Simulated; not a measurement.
The system is MgO2.

```
Mg O
1.0
     1.60476    0.92651    3.49398
    -1.60476    0.92651    3.49398
     0.00000   -1.85302    3.49398
Mg O
1 2
Direct
  0.00000 0.00000 0.00000
  0.57121 0.57121 0.57121
  0.42879 0.42879 0.42879
```

The cell comes from a database or a generator and needn't be the stable form of this composition.

Base run:

| Item | Value |
| --- | --- |
| Program | unnamed code |
| Functional | PBEsol |
| Potentials or basis | all-electron LAPW, scalar-relativistic |
| Cutoff | 552 eV (chosen from the basis error) |
| Basis error allowed | 0.002 eV/atom |
| k mesh | 10 × 10 × 10 |
| Occupations | fermi-dirac, width 0.05 eV |
| Spin | no spin polarisation |

Its results: band gap on the k mesh 2.24 eV, direct; pressure -4.8 GPa; largest force 0.300 eV/Å.

The run is repeated on the same cell with these changes: functional from PBEsol to LDA. What comes out?

Band gap on the k mesh 2.19 eV, direct; pressure -9.9 GPa; largest force 0.416 eV/Å.

LDA binds more tightly than PBEsol, so the same cell stands under less pressure.

A k mesh can miss the band edges.

Wall-clock times with 3 atoms in the input: LDA band structure, 15 s; PBEsol band structure, 15 s. They ran on 2 threads of Arm Neoverse V2. The times give a sense of scale, and aren't a controlled comparison. The hosts were shared with other jobs. The program was a development build.
